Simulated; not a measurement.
Crystal: HfSi2.

```
Hf Si
1.0
     1.83600   -7.28500    0.00000
     1.83600    7.28500    0.00000
     0.00000    0.00000    3.64100
Hf Si
2 4
Direct
  0.10600 0.89400 0.25000
  0.89400 0.10600 0.75000
  0.75000 0.25000 0.25000
  0.25000 0.75000 0.75000
  0.44100 0.55900 0.25000
  0.55900 0.44100 0.75000
```

* Program: an electronic-structure code
* Task: single point
* Functional: PBE
* Potentials or basis: built-in PAW
* Cutoff: 420 eV (not typed: the program's choice for these potentials)
* k mesh: 8 × 8 × 7
* Occupations: fermi-dirac, width 0.05 eV
* Spin: no spin polarisation

On this cell: pressure 1.2 GPa; largest force 0.654 eV/Å; band gap on the k mesh none (metal or under the smearing width).

The same run follows on a disturbed copy (atoms moved at random, drawn with an rms of 0.05 Å):

```
Hf Si
1.0
     1.83600   -7.28500    0.00000
     1.83600    7.28500    0.00000
     0.00000    0.00000    3.64100
Hf Si
2 4
Direct
  0.13131 0.91888 0.23370
  0.89197 0.10226 0.74788
  0.75073 0.25642 0.25456
  0.24486 0.74451 0.75357
  0.44097 0.56459 0.24721
  0.55451 0.44385 0.74876
```

Q: What changes?

A: The energy (extrapolated to zero smearing) moves by +14.7 meV/atom; pressure 1.6 GPa; largest force 1.467 eV/Å; band gap on the k mesh none (metal or under the smearing width).

Forces on the atoms (eV/Å):
```
Hf  -1.219  0.347  0.738
Hf   0.292  0.208  0.046
Si   0.072 -0.335 -0.139
Si   0.204 -0.039 -0.163
Si  -0.140 -0.706  0.019
Si   0.790  0.526 -0.499
```

Stress tensor (GPa, compression positive):
```
 2.95  0.32 -0.28
 0.32 -0.15  0.26
-0.28  0.26  2.00
```

Of two timed runs behind this (PBE single point; inputs of 6 atoms), the shorter needed 13 s of wall time and the longer 74 s, on 2 threads of Intel Xeon at 2.7 GHz. Launch command: `dft run input.yaml --threads 2 --pin off --max-ram 5120MiB --backend cpu --events-out ev --progress --plain --runs-dir out`. The hosts were shared, so the times are rough. The program was a development build.
